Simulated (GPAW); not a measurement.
Te2Pd (Merenskyite):

```
Te Pd
1.0
     4.03650    0.00000    0.00000
    -2.01825    3.49571    0.00000
     0.00000    0.00000    5.12620
Te Pd
2 1
Direct
  0.66667 0.33333 0.75000
  0.33333 0.66667 0.25000
  0.00000 0.00000 0.00000
```

| Quantity | Value |
| --- | --- |
| Program | GPAW 26.7.0 |
| Task | relaxation of cell and atoms |
| Functional | RPBE |
| Potentials or basis | the program's PAW data sets (release 1.2.1) made for this functional |
| Cutoff | 600 eV |
| Basis | pw |
| k mesh | 8 × 8 × 5 |
| Occupations | fermi-dirac, width 0.05 eV |
| Spin | no spin polarisation |

At the start: pressure 8.5 GPa; volume 24.11 Å³/atom.

How do energy, volume and symmetry change on relaxing?

Over 34 steps the energy falls by 60.9 meV/atom and the volume is 26.03 Å³/atom (+8.0 %); space group P-3m1 (No. 164, to 0.05 Å).

Step by step:
| step | energy change (eV) | largest force (eV/Å) | pressure (GPa) | volume (Å³) |
| --- | --- | --- | --- | --- |
| 1 | 0.0000 | 1.0040 | 8.48 | 72.33 |
| 2 | -0.0623 | 0.7847 | 6.68 | 73.26 |
| 3 | -0.1396 | 0.4305 | 3.78 | 74.96 |
| 4 | -0.1803 | 0.0530 | 0.69 | 77.16 |
| 5 | -0.1651 | 0.2632 | -1.94 | 79.53 |
| 6 | -0.1663 | 0.2552 | -1.87 | 79.47 |
| 7 | -0.1684 | 0.2392 | -1.74 | 79.35 |
| 8 | -0.1713 | 0.2156 | -1.55 | 79.16 |
| 9 | -0.1744 | 0.1846 | -1.30 | 78.93 |
| 10 | -0.1775 | 0.1469 | -1.00 | 78.66 |
| 11 | -0.1800 | 0.1034 | -0.65 | 78.36 |
| 12 | -0.1816 | 0.0552 | -0.26 | 78.04 |
| 13 | -0.1820 | 0.0013 | 0.19 | 77.68 |
| 14 | -0.1820 | 0.0011 | 0.18 | 77.68 |
| 15 | -0.1820 | 0.0008 | 0.18 | 77.69 |
| 16 | -0.1820 | 0.0004 | 0.18 | 77.69 |
| 17 | -0.1821 | 0.0002 | 0.17 | 77.70 |
| 18 | -0.1821 | 0.0009 | 0.16 | 77.71 |
| 19 | -0.1821 | 0.0017 | 0.15 | 77.72 |
| 20 | -0.1821 | 0.0027 | 0.14 | 77.73 |
| 21 | -0.1821 | 0.0038 | 0.13 | 77.74 |
| 22 | -0.1822 | 0.0051 | 0.12 | 77.76 |
| 23 | -0.1822 | 0.0066 | 0.10 | 77.78 |
| 24 | -0.1822 | 0.0083 | 0.08 | 77.81 |
| 25 | -0.1822 | 0.0101 | 0.06 | 77.84 |
| 26 | -0.1823 | 0.0118 | 0.04 | 77.87 |
| 27 | -0.1823 | 0.0132 | 0.01 | 77.90 |
| 28 | -0.1824 | 0.0142 | -0.01 | 77.94 |
| 29 | -0.1824 | 0.0143 | -0.02 | 77.97 |
| 30 | -0.1825 | 0.0132 | -0.03 | 78.00 |
| 31 | -0.1826 | 0.0108 | -0.03 | 78.03 |
| 32 | -0.1826 | 0.0068 | -0.01 | 78.05 |
| 33 | -0.1827 | 0.0015 | 0.01 | 78.07 |
| 34 | -0.1827 | 0.0037 | 0.03 | 78.09 |

Final structure:
```
Te Pd
1.0
     4.13329    0.00000    0.00000
    -2.06665    3.57954    0.00000
     0.00000    0.00000    5.27831
Te Pd
2 1
Direct
  0.66667 0.33333 0.74105
  0.33333 0.66667 0.25895
  0.00000 0.00000 0.00000
```

Caveat: the real-space grid changes only in steps as the cell moves.

The RPBE cell relaxation behind this (3 atoms in its input) took 20 min on one thread of Arm Neoverse V2. The host was shared, so the time is rough.
